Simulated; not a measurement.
# NbAs2: a faulty run and its cure

Intended: NbAs2, PBEsol, plane waves and PAW. The input:

```yaml
crystal:
  lattice:
    - [4.6785, -1.69115, 0.0]
    - [4.6785, 1.69115, 0.0]
    - [-3.83223, 0.0, 6.78449]
  atoms:
    - { symbol: Nb, position: [0.8444, 0.8444, 0.3044] }
    - { symbol: Nb, position: [0.1556, 0.1556, 0.6956] }
    - { symbol: As, position: [0.0729, 0.2069, 0.0257] }
    - { symbol: As, position: [0.7931, 0.9271, 0.9743] }
    - { symbol: As, position: [0.6068, 0.5828, 0.3928] }
    - { symbol: As, position: [0.4172, 0.3932, 0.6072] }
basis:
  ecutwfc: 420
kpoints:
  mp_grid: { grid: [12, 12, 6] }
hamiltonian:
  xc: pbesol
scf:
  occupations: { method: gaussian, width: 0.1 }
  max_iter: 2
  convergence: { accept_max_iter: true }
  initial_density: { chi_scale: 0, normalization: atom }
output:
  forces: true
  stress: true
  eigenvalues: true
```

Command:

```bash
dft run input.yaml --threads 1 --pin off --max-ram 2560MiB --backend cpu --events-out ev --progress --plain --runs-dir out
```

Output, shortened (HF is the Harris–Foulkes energy, dr2 the density residual in eV):

```text
Warning: output.stress: scf.convergence.accept_max_iter lets an SCF close with its threshold on dr2 unmet. What such a close leaves in the stress no threshold then bounds, and a free energy that looks settled does not show it. To mend it, remove scf.convergence.accept_max_iter
Pseudopotential: Nb, paw, valence charge 13, recommended cutoff 420 eV (normal)
Pseudopotential: As, paw, valence charge 15, recommended cutoff 420 eV (normal)
Crystal: 6 atoms, lattice volume = 107.358 Å³
Basis set: ecut = 420 eV, 2119 PW (Γ), exchange–correlation on 72×72×108 points (8 copies of the dense FFT grid, shifted against one another)
Bands: 52, of which v1, the nominal top of the filled ones, is band 43 counted from 1 (42 counted from 0)
Symmetry: 2 space group operations
Space group: C2 (ITA 5), of the structure as read, at distance tolerance 4.8e-5 Å
k-points: 242 of 864 (time reversal used)
PAW frozen core: Nb, regenerated for the run's functional, and the local potential with it (the file was generated under x = pbe(κ = 0.804, μ = 0.2195), c = pbe(β = 0.0667))
PAW frozen core: As, regenerated for the run's functional, and the local potential with it (the file was generated under x = pbe(κ = 0.804, μ = 0.2195), c = pbe(β = 0.0667))
Initial density: superposition of atomic densities
SCF iter   1: HF=-28248.146745 eV  Δρ=6.65e-2  dr2=7.32e0
SCF iter   2: F=-28245.892445 eV  HF=-28246.592972 eV  Δρ=2.97e-2  dr2=1.08e0
stopped at the declared iteration budget: scf.max_iter = 2 spent with dr2 = 1.1e0 eV against the standard gate 1.0e-7 eV (scf.convergence.accept_max_iter; the run is reported unconverged — every observable carries the unconverged density's error)
SCF 1 stopped at its iteration budget after 2 iterations (unconverged): F = -28245.892445 eV  dr2 = 1.08e0
SCF stopped at the declared iteration budget after 2 iterations (unconverged)
Free energy (F): -28245.892445 eV
E sigma→0 (E₀):  -28245.890946 eV
Entropy (-TS):   -0.002999 eV (-0.500 meV/atom)
Fermi energy:    14.809006 eV
--- Forces (eV/Å), atoms counted from 1 ---
  atom   1  Nb    -0.06756404     0.67314108     0.38517299
  atom   2  Nb     0.06756404     0.67314108    -0.38517299
  atom   3  As    -0.06071680    -1.00637851    -0.14303822
  atom   4  As     0.06071680    -1.00637851     0.14303822
  atom   5  As     0.01149971     0.33021329     0.02724330
  atom   6  As    -0.01149971     0.33021329    -0.02724330
--- Stress (GPa, compression-positive) ---
        1.642024       0.000000       0.467189
        0.000000       0.778108       0.000000
        0.467378       0.000000       2.656785
  P = ⅓ Tr σ = 1.6923 GPa (16.923 kbar)
```

Problem. What is wrong, and how is it cured?

Solution. The fault is an unconverged density accepted at the iteration limit. The numbers come from a density that isn't self-consistent. The cure is a higher limit and no acceptance.

Mended input, as a difference (which also takes the starting density of the reference run):

```diff
 scf:
-  max_iter: 2
-  convergence: { accept_max_iter: true }
-  initial_density: { chi_scale: 0, normalization: atom }
```

Result of the mended run: a pressure of -0.34 GPa, a largest force of 1.017 eV/Å, no gap.

Time of the mended run: 110 s on 1 thread of Intel(R) Xeon(R) Platinum 8375C CPU @ 2.90GHz (Ice Lake) (shared host), peak memory 1.1 GiB.